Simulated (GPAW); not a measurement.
Wanted: an ASE script for a GPAW 26.7.0 run.

| Quantity | Value |
| --- | --- |
| Task | band structure |
| Functional | PBEsol |
| Potentials or basis | PAW data sets generated in the run's folder for this functional |
| Cutoff | 600 eV |
| Basis | pw |
| k mesh | 7 × 7 × 7 |
| Occupations | fermi-dirac, width 0.05 eV |
| Spin | no spin polarisation |
| Maxiter | 150 |
| Band path | GXMGZRAZ,XR,MA |
| Band points | 60 |

TiRh:

```
Rh Ti
1.0
     2.98800    0.00000    0.00000
     0.00000    2.98800    0.00000
     0.00000    0.00000    3.35000
Rh Ti
1 1
Direct
  0.00000 0.00000 0.00000
  0.50000 0.50000 0.50000
```

The input as run:

run.py

```python
from ase import Atoms
from ase.dft.bandgap import bandgap
from ase.io import write
from ase.units import GPa
from gpaw import GPAW, PW, setup_paths

setup_paths.insert(0, '.')

atoms = Atoms(['Rh', 'Ti'],
              cell=[[2.988, 0.0, 0.0],
                    [0.0, 2.988, 0.0],
                    [0.0, 0.0, 3.35]],
              scaled_positions=[[0.0, 0.0, 0.0],
                                [0.5, 0.5, 0.5]],
              pbc=True)

calc = GPAW(mode=PW(600),
            xc='PBEsol',
            kpts={'size': (7, 7, 7), 'gamma': True},
            occupations={'name': 'fermi-dirac', 'width': 0.05},
            nbands=26,
            convergence={'density': 1e-05, 'energy': 1e-05},
            maxiter=150,
            txt='gpaw.txt')
atoms.calc = calc
energy = atoms.get_potential_energy()
forces = atoms.get_forces()
stress = atoms.get_stress()
calc.write('gs.gpw')
write('result.traj', atoms)
print(f'Energy: {energy:.6f} eV')
print('Forces (eV/A):')
print(forces.round(4))
print('Stress (GPa):', (stress / GPa).round(3))
print('Fermi level:', round(calc.get_fermi_level(), 4), 'eV')
print(f'Gap: {bandgap(calc)[0]:.4f} eV, direct: {bandgap(calc, direct=True)[0]:.4f} eV')

path = atoms.cell.bandpath('GXMGZRAZ,XR,MA', npoints=60, eps=1e-4)
bs_calc = calc.fixed_density(kpts=path, symmetry='off', nbands=37,
                             convergence={'bands': 'CBM+6.0', 'eigenstates': 1e-6}, txt='bands.txt')
bs = bs_calc.band_structure()
bs.write('bs.json')
print(f'Gap on the path: {bandgap(bs_calc)[0]:.4f} eV')
```

Potentials or basis: PAW data sets generated in the run's folder for this functional, pw.

Run with:

```sh
$ gpaw-setup -f PBEsol Rh Ti
$ OMP_NUM_THREADS=1 python run.py
```

It gave:

```
Pressure                : -6.0 GPa
Band gap along the path : none (metal or under the smearing width)
```

It took 47 s on 1 thread of Arm Neoverse V1, with other jobs on the host, peak memory 0.23 GiB.
